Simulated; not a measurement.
# IrO2 (Pa-3): band structure with r2SCAN

Aim: the band structure of IrO2 with r2SCAN.

All numbers are computed with an electronic-structure code; they aren't measurements. Logs are shortened: lines on timing, memory, paths and dates and some standing lists are left out, and cuts for length are marked.

## (1) The crystal as given

It takes space group Pa-3 (No. 205, cubic). The conventional cell has a = 4.903 Å, b = 4.903 Å, c = 4.903 Å, α = 90.00°, β = 90.00°, γ = 90.00°. Around Ir (site symmetry -3) lie 6 O at 2.01 Å. O (site symmetry 3) has 3 Ir at 2.01 Å as nearest neighbours.

Measurements of this composition are mostly on another form, of space group No. 136.

## (2) Band structure, r2SCAN

File input.yaml:

```yaml
crystal:
  lattice:
    - [4.9033745779, 0.0, 0.0]
    - [0.0, 4.9033745779, 0.0]
    - [0.0, 0.0, 4.9033745779]
  atoms:
    - { symbol: Ir, position: [0.0, 0.0, 0.0] }
    - { symbol: Ir, position: [0.0, 0.5, 0.5] }
    - { symbol: Ir, position: [0.5, 0.0, 0.5] }
    - { symbol: Ir, position: [0.5, 0.5, 0.0] }
    - { symbol: O, position: [0.34986536, 0.34986536, 0.34986536] }
    - { symbol: O, position: [0.65013464, 0.84986536, 0.15013464] }
    - { symbol: O, position: [0.15013464, 0.65013464, 0.84986536] }
    - { symbol: O, position: [0.84986536, 0.15013464, 0.65013464] }
    - { symbol: O, position: [0.65013464, 0.65013464, 0.65013464] }
    - { symbol: O, position: [0.34986536, 0.15013464, 0.84986536] }
    - { symbol: O, position: [0.84986536, 0.34986536, 0.15013464] }
    - { symbol: O, position: [0.15013464, 0.84986536, 0.34986536] }
hamiltonian:
  xc: r2scan
  pseudopotentials: { kind: paw }
kpoints:
  mp_grid: { grid: [6, 6, 6] }
  band_path:
    path:
      - [[0.0, 0.0, 0.0], [0.0, 0.5, 0.0], [0.5, 0.5, 0.0], [0.0, 0.0, 0.0], [0.5, 0.5, 0.5], [0.0, 0.5, 0.0]]
      - [[0.5, 0.5, 0.0], [0.5, 0.5, 0.5]]
    npoints: 10
scf:
  occupations: { method: fermi_dirac, width: 0.05 }
  n_extra_bands: 30
output:
  forces: true
  stress: true
  eigenvalues: true
  fatbands: true
  write_density: true
  write_potential: true
  elf: true
  volumetric_format: npy
```

Potentials or basis: built-in PAW.

Launch:

```console
$ dft run input.yaml --threads 4 --pin off --max-ram 11264MiB --backend cpu --events-out ev --progress --plain --runs-dir out
```

What it wrote:

```text
Warning: RAYON_NUM_THREADS=4 ignored (pool sized by the plan → 4); use --threads N
scf.n_extra_bands = 30 over 58 filled bands (N_el = 116.0): the run solves 88 bands
Engine: dft, aarch64-unknown-linux-gnu
Pseudopotentials: kind: paw
Pseudopotential: Ir, paw, valence charge 17, recommended cutoff 500 eV (meta_gga), Ir.paw
Pseudopotential: O, paw, valence charge 6, recommended cutoff 500 eV (meta_gga), O.paw
Functional definition: r2SCAN
  parameter k0 = 0.174
  parameter k1 = 0.065
  parameter a1 = 4.9479
  exchange = r2scan_x(k0 = k0, k1 = k1, a1 = a1)
  correlation = r2scan_c
Crystal: 12 atoms, lattice volume = 117.892 Å³
Basis set: ecut = 500 eV, 2945 PW (Γ), exchange–correlation on 144×144×144 points (64 copies of the dense FFT grid, shifted against one another)
Bands: 88, of which v1, the nominal top of the filled ones, is band 58 counted from 1 (57 counted from 0)
Symmetry: 24 space group operations
Space group: Pa-3 (ITA 205), of the structure as read, at distance tolerance 4.9e-5 Å
k-points: 24 of 216
Non-local potential: Ir, projectors of the file, l = 0: 3, l = 1: 2, l = 2: 2, l = 3: 1
Non-local potential: O, projectors of the file, l = 0: 2, l = 1: 2, l = 2: 1
PAW form: soft (Blöchl's): semilocal exchange-correlation on the pseudo side does not see the compensation charge
PAW frozen core: Ir, regenerated for the run's functional (the file was generated under x = pbe(κ = 0.804, μ = 0.2195149727645171), c = pbe(β = 0.06672455060314922))
PAW frozen core: O, regenerated for the run's functional (the file was generated under x = pbe(κ = 0.804, μ = 0.2195149727645171), c = pbe(β = 0.06672455060314922))
PAW one-centre angular grid: Ir, 590 points (default); XC on 160 Gauss nodes
PAW one-centre angular grid: O, 302 points (default); XC on 160 Gauss nodes
Initial density: superposition of atomic densities (neutral atoms: chi_scale 0, normalization atom), corrected by the library's trained network
Initial wavefunctions: pseudopotential atomic-orbital guess
Functional: x = r2scan, c = r2scan; τ floored in thin density (d = 2e-4 eV/Å³)
SCF iter   1: F=—  HF=-52332.757965 eV  |F-HF|=—  |Δ(HF+E_count)|=         —  Δρ=1.09e-2  dr2=3.45e-2  dr2_τ=9.98e-1  ethr=1.77e-3  ⟨swp⟩=5.1  Hψ=8036  notcnv=0  defer=228
preconditioner: auto → Kerker (q_TF=auto, 2.721 Å⁻¹)  [metal: Δε(μ)=0.022 eV  Ē_g=18.026 eV  σ=0.050 eV  W_gap=0.11  n_scr=32 (ndim 8)  ℏωp=31.3 eV  f_vac=0.000  D(μ)=10.78/eV (n_scr^D=146)]
SCF iter   2: F=—  HF=-52333.121762 eV  |F-HF|=—  |Δ(HF+E_count)|=   3.64e-1  Δρ=7.82e-3  dr2=2.86e-2  dr2_τ=3.11e-3  ethr=2.98e-5  ⟨swp⟩=2.0  Hψ=3991  notcnv=0  defer=473
SCF iter   3: F=—  HF=-52333.124437 eV  |F-HF|=—  |Δ(HF+E_count)|=   2.68e-3  Δρ=3.30e-3  dr2=4.08e-3  dr2_τ=1.39e-3  ethr=2.47e-5  ⟨swp⟩=2.0  Hψ=2594  notcnv=0  defer=473
SCF iter   4: F=—  HF=-52333.125974 eV  |F-HF|=—  |Δ(HF+E_count)|=   1.54e-3  Δρ=1.07e-3  dr2=7.88e-4  dr2_τ=9.87e-5  ethr=3.51e-6  ⟨swp⟩=2.7  Hψ=2854  notcnv=0  defer=473
SCF iter   5: F=—  HF=-52333.125915 eV  |F-HF|=—  |Δ(HF+E_count)|=   5.86e-5  Δρ=1.66e-4  dr2=1.50e-5  dr2_τ=2.07e-6  ethr=6.79e-7  ⟨swp⟩=2.2  Hψ=2331  notcnv=0  defer=473
SCF iter   6: F=—  HF=-52333.125914 eV  |F-HF|=—  |Δ(HF+E_count)|=   1.18e-6  Δρ=1.69e-5  dr2=2.52e-7  dr2_τ=2.66e-8  ethr=1.29e-8  ⟨swp⟩=2.0  Hψ=2548  notcnv=0  defer=473
SCF iter   7: F=-52333.125914 eV  HF=-52333.125914 eV  |F-HF|=1.75e-10  |Δ(HF+E_count)|=   1.34e-7  Δρ=4.44e-6  dr2=1.67e-8  dr2_τ=1.28e-9  ethr=8.62e-11  ⟨swp⟩=14.0  Hψ=14869  notcnv=0
SCF 1 converged in 7 iterations: F = -52333.125914 eV  dr2 = 1.67e-8
NSCF: frozen V_eff on 62 k-points
SCF converged after 7 iterations
Free energy (F): -52333.125914 eV
Harris-Foulkes:  -52333.125914 eV  (|F-HF|=1.75e-10)
Internal energy: -52333.040413 eV  (E = F + TS)
E sigma→0 (E₀):  -52333.083164 eV
Entropy (-TS):   -0.085501 eV (-7.125 meV/atom)
Fermi energy:    15.695508 eV
--- Per-component energies (eV) ---
  E_band       = -827.014952
  E_kinetic    = 3888.808046
  E_local      = -7720.227786  (includes V_loc(G=0)·N_el)
  E_nonlocal   = 677.924936
  E_hartree    = 2800.139354
  E_xc         = -1597.278354
  E_vxc        = -2156.813106  (∫ρ·V_xc dr)
  E_paw        = -38275.676275  (= ΣΔE_a)
  E_vpaw       = -1249.161124  (= ΣTr[D̂ρ^β])
  E_aug_tail   = 0.007892  (compensation charges beyond the density's cutoff)
  E_vtau       = 132.169628  (kinetic-family band-sum trace: ∫τ·v_τ [+ j·A + Jᵃ·Aᵃ] dr)
  E_ewald      = -12105.215125
  E_core_change = -1.523101  (= ΣΔE_core)
  E_smearing   = -0.085501  (= −TS)
  E_closure    = -0.000000  (closes the sum)
  Σ components = -52333.125914   (vs F -52333.125914, Δ=0.00e0)
--- Forces (eV/Å), atoms counted from 1 ---
  atom   1  Ir     0.00000000    -0.00000000    -0.00000000
  atom   2  Ir     0.00000000    -0.00000000     0.00000000
  atom   3  Ir     0.00000000    -0.00000000     0.00000000
  atom   4  Ir    -0.00000000    -0.00000000     0.00000000
  atom   5  O     -0.04813872    -0.04813872    -0.04813872
  atom   6  O      0.04813872    -0.04813872     0.04813872
  atom   7  O      0.04813872     0.04813872    -0.04813872
  atom   8  O     -0.04813872     0.04813872     0.04813872
  atom   9  O      0.04813872     0.04813872     0.04813872
  atom  10  O     -0.04813872     0.04813872    -0.04813872
  atom  11  O     -0.04813872    -0.04813872     0.04813872
  atom  12  O      0.04813872    -0.04813872    -0.04813872
  max |Σ_I F_I| component: 2.78e-17 eV/Å
--- Stress (GPa, compression-positive) ---
       -4.627002       0.000000       0.000000
        0.000000      -4.627002       0.000000
        0.000000       0.000000      -4.627002
  P = ⅓ Tr σ = -4.6270 GPa (-46.270 kbar)
--- Band table (eV; the first three rows and the last of 24) ---
  k-point 0: bands = ["-79.5545", "-79.5519", "-79.5519", "-79.5519", "-35.9359", "-35.9359", "-35.9359", "-35.8980", "-35.8980", "-35.8869", "-35.8869", "-35.8869", "-35.5395", "-35.5261", "-35.5261", "-35.5261", "-6.6078", "-5.1960", "-5.1960", "-5.1960", "-4.4181", "-4.4181", "-4.4181", "-3.6219", "6.6028", "6.6028", "6.6028", "7.0265", "7.0265", "7.0265", "8.0228", "8.0228", "9.4456", "9.4456", "9.4456", "9.9859", "9.9859", "9.9859", "10.0197", "10.0197", "11.9568", "11.9957", "11.9957", "11.9957", "12.3924", "13.1581", "13.1581", "13.1581", "13.4069", "13.4069", "13.4531", "13.4531", "13.4531", "13.7179", "13.7179", "13.7179", "14.3449", "15.8970", "15.8970", "15.8970", "17.1643", "17.1643", "17.1643", "20.4532", "20.4532", "20.7102", "20.7102", "20.7102", "20.7810", "26.6421", "26.6421", "26.6421", "27.2633", "27.2633", "27.2633", "27.7514", "27.7514", "27.7514", "29.3000", "29.3000", "29.7347", "32.2582", "32.2582", "32.2582", "34.4638", "34.4638", "34.4638", "35.3333"]
  k-point 1: bands = ["-79.5543", "-79.5521", "-79.5519", "-79.5519", "-35.9334", "-35.9333", "-35.9332", "-35.9006", "-35.8973", "-35.8893", "-35.8891", "-35.8876", "-35.5387", "-35.5272", "-35.5265", "-35.5265", "-6.5019", "-5.2214", "-5.1554", "-5.1271", "-4.5145", "-4.4494", "-4.4465", "-3.7329", "6.7190", "6.7576", "6.8205", "7.1314", "7.1775", "7.2100", "7.9493", "8.0680", "8.8368", "9.0551", "9.2947", "9.4829", "9.7244", "10.4129", "10.4966", "10.6370", "11.3353", "11.6511", "11.6522", "11.7542", "12.1928", "12.8196", "12.9595", "13.2288", "13.4993", "13.5461", "13.5808", "13.5872", "13.7333", "13.8358", "14.1646", "14.2110", "14.4148", "15.8284", "15.8287", "15.9193", "17.2554", "17.3529", "17.3852", "20.1444", "20.3666", "20.4849", "20.5208", "20.5842", "21.2077", "25.9945", "26.4097", "26.8966", "26.9864", "27.4685", "27.4753", "27.9842", "28.0078", "28.1497", "29.1319", "29.5501", "29.8715", "32.1515", "32.3254", "32.5754", "33.5351", "34.5587", "34.6507", "35.0258"]
  k-point 2: bands = ["-79.5539", "-79.5526", "-79.5519", "-79.5519", "-35.9273", "-35.9268", "-35.9263", "-35.9074", "-35.8952", "-35.8952", "-35.8947", "-35.8896", "-35.5366", "-35.5299", "-35.5273", "-35.5272", "-6.2053", "-5.3974", "-5.0501", "-4.9731", "-4.6449", "-4.5309", "-4.4822", "-4.0142", "6.9597", "7.1253", "7.1965", "7.4054", "7.7252", "7.8252", "7.9025", "8.1382", "8.1890", "8.6008", "8.6423", "8.9661", "9.6789", "10.0835", "10.5075", "10.5341", "11.0966", "11.1473", "11.4341", "11.7075", "11.7457", "12.4473", "12.9580", "13.0317", "13.6524", "13.7395", "13.9058", "13.9887", "14.0611", "14.2787", "14.3391", "14.6918", "14.8632", "15.5878", "15.6352", "15.7464", "17.6915", "17.9044", "18.0073", "19.3701", "19.9079", "20.0083", "20.1952", "20.3153", "22.2883", "24.9175", "26.1143", "26.4457", "27.1929", "27.3986", "27.8294", "28.6114", "28.7701", "29.0045", "29.2402", "29.8150", "30.3244", "31.7627", "31.9600", "32.1953", "33.2810", "34.7065", "34.8722", "34.9064"]
  k-point 23: bands = ["-79.5526", "-79.5526", "-79.5526", "-79.5526", "-35.9323", "-35.9323", "-35.9323", "-35.9323", "-35.8848", "-35.8848", "-35.8848", "-35.8848", "-35.5291", "-35.5291", "-35.5291", "-35.5291", "-5.2391", "-5.2391", "-5.2391", "-5.2391", "-4.6084", "-4.6084", "-4.6084", "-4.6084", "6.7895", "6.7895", "6.7895", "6.7895", "7.5263", "7.5263", "7.5263", "7.5263", "10.1785", "10.1785", "10.1785", "10.1785", "10.9766", "10.9766", "10.9766", "10.9766", "10.9996", "10.9996", "10.9996", "10.9996", "11.8524", "11.8524", "11.8524", "11.8524", "12.7642", "12.7642", "12.7642", "12.7642", "13.7119", "13.7119", "13.7119", "13.7119", "16.3255", "16.3255", "16.3255", "16.3255", "17.7040", "17.7040", "17.7040", "17.7040", "20.5746", "20.5746", "20.5746", "20.5746", "26.1168", "26.1168", "26.1168", "26.1168", "26.2639", "26.2639", "26.2639", "26.2639", "31.0554", "31.0554", "31.0554", "31.0554", "32.7215", "32.7215", "32.7215", "32.7215", "33.3693", "33.3693", "33.3693", "33.3693"]
```

Wall time 21 s (4 threads of Arm Neoverse V2, shared host); peak memory 0.97 GiB.

What came out:

```yaml
Free_energy: -52333.1259 eV
Pressure: -4.6 GPa
Largest_force: 0.083 eV/Å
Band_gap_on_the_k_mesh: none (metal or under the smearing width)
```

Forces in eV/Å, atoms in the order of the input:
```
Ir   0.000  0.000  0.000
Ir   0.000  0.000  0.000
Ir   0.000  0.000  0.000
Ir   0.000  0.000  0.000
O   -0.048 -0.048 -0.048
O    0.048 -0.048  0.048
O    0.048  0.048 -0.048
O   -0.048  0.048  0.048
O    0.048  0.048  0.048
O   -0.048  0.048 -0.048
O   -0.048 -0.048  0.048
O    0.048 -0.048 -0.048
```

Levels at the corners of the path, in eV from the Fermi level:
```tsv
point	band 55	band 56	band 57	band 58	band 59	band 60	band 61	band 62
Γ	-1.98	-1.98	-1.35	0.20	0.20	0.20	1.47	1.47
X	-0.96	-0.96	-0.35	-0.35	-0.25	-0.25	2.76	2.76
M	-1.18	-1.18	-0.05	-0.05	-0.05	-0.05	2.97	2.97
Γ	-1.98	-1.98	-1.35	0.20	0.20	0.20	1.47	1.47
R	-1.98	-1.98	0.63	0.63	0.63	0.63	2.01	2.01
X	-0.96	-0.96	-0.35	-0.35	-0.25	-0.25	2.76	2.76
M	-1.18	-1.18	-0.05	-0.05	-0.05	-0.05	2.97	2.97
R	-1.98	-1.98	0.63	0.63	0.63	0.63	2.01	2.01
```

Caveat: spin-orbit coupling is left out, which moves the levels of the heavy elements; the PAW data sets come from PBE, with cores solved anew for the run's functional, which leaves a small shift of forces and pressure.
